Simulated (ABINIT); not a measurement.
The system is MnIr.

```
Ir Mn
1.0
     2.72590    0.00000    0.00000
     0.00000    2.72590    0.00000
     0.00000    0.00000    3.64300
Ir Mn
1 1
Cartesian
  0.0000 0.0000 0.0000
  1.3629 1.3629 1.8215
```

* Program: ABINIT 10.8.3 (patched build)
* Task: relaxation of cell and atoms
* Functional: PBEsol
* Potentials or basis: JTH PAW PBE v2.0
* Cutoff: 707 eV
* k mesh: 7 × 7 × 5
* Occupations: fermi-dirac, width 0.05 eV
* Spin: collinear spin, ferromagnetic start
* Starting moments: [0.6, 4.0] μB

At the start: pressure -20.6 GPa; volume 13.53 Å³/atom.

**Question.** Where does the relaxation end?

**Answer.** Over 5 steps the energy falls by 81.7 meV/atom and the volume is 12.50 Å³/atom (-7.6 %); space group P4/mmm (No. 123, to 0.05 Å); moment 1.23 μB per cell.

Step by step:
| step | energy change (eV) | largest force (eV/Å) | pressure (GPa) | volume (Å³) |
| --- | --- | --- | --- | --- |
| 1 | 0.0000 | 0.0000 | -20.63 | 27.07 |
| 2 | -0.1497 | 0.0000 | -5.00 | 25.40 |
| 3 | -0.1612 | 0.0000 | 1.52 | 24.88 |
| 4 | -0.1628 | 0.0000 | 0.65 | 24.95 |
| 5 | -0.1634 | 0.0000 | 0.03 | 25.00 |

Final structure:
```xyz
2
Lattice="2.6281 0.0000 0.0000 0.0000 2.6281 0.0000 0.0000 0.0000 3.6195" Properties=species:S:1:pos:R:3 pbc="T T T"
Ir    0.0000    0.0000    0.0000
Mn    1.3140    1.3140    1.8098
```

Caveat: small starting moments can end in a higher magnetic state in this program; the PAW data sets were made with another functional, which shifts forces and pressure a little; the moment fell far below its start of 4 μB, so a state of higher moment may lie lower in energy; the atomic spheres overlap.

The PBEsol cell relaxation behind this (2 atoms in its input) needed 2.5 min of wall time on 4 MPI ranks of Arm Neoverse V2. Command: `mpirun --bind-to none -np 4 abinit run.abi > log 2>&1`. The host was shared with other jobs.
